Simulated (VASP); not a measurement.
A run of VASP 6.6.1 is set up as follows.

Contents of INCAR:

```
SYSTEM = AlP
ALGO = Normal
EDIFF = 1E-6
ENCUT = 500
GGA = PE
GGA_COMPAT = .FALSE.
ISIF = 2
ISMEAR = -1
LASPH = .TRUE.
LCHARG = .TRUE.
LELF = .TRUE.
LREAL = .FALSE.
LVHAR = .TRUE.
LWAVE = .FALSE.
NBANDS = 11
NELM = 120
PREC = Accurate
SIGMA = 0.05
```

Contents of KPOINTS:

```
k-points
0
G
  8 8 8
  0 0 0
```

POSCAR

```
AlP
1.0
    0.0000000000      2.7789547475      2.7789547475
    2.7789547475      0.0000000000      2.7789547475
    2.7789547475      2.7789547475      0.0000000000
P Al
1 1
Direct
    0.7500000000      0.7500000000      0.7500000000
    0.0000000000      0.0000000000      0.0000000000
```

Potentials or basis: VASP PAW PBE potentials, release 64 (P, Al).

Launch:

```bash
$ cat potpaw_PBE.64/P/POTCAR potpaw_PBE.64/Al/POTCAR > POTCAR
$ mpirun -np 1 vasp_std > vasp.out
```

(1) Estimate the pressure.

(2) Predict the band gap on the k mesh.

## Answers

(1) -2.2 GPa.

(2) 1.68 eV, indirect (least direct gap 2.85 eV).

**What was measured.**

From a printed reference work, data compilation, for a bulk crystal of AlP at 4.2 K: band gap 2.505 eV (indirect).

Against the measured gap of AlP, 2.505 eV (indirect; 4.2 K; a printed reference work, data compilation), the calculated 1.68 eV is off by -0.83 eV. The value is that of PBE on a finite k mesh, which can miss the band edges, without temperature or zero-point motion. Semilocal functionals fall short of measured gaps as a rule.

Run time: the PBE single point behind this (2 atoms in its input) needed 12 s of wall time on one MPI rank of Intel Xeon Platinum 8375C (Ice Lake). The host was shared with other jobs, which can slow a run.
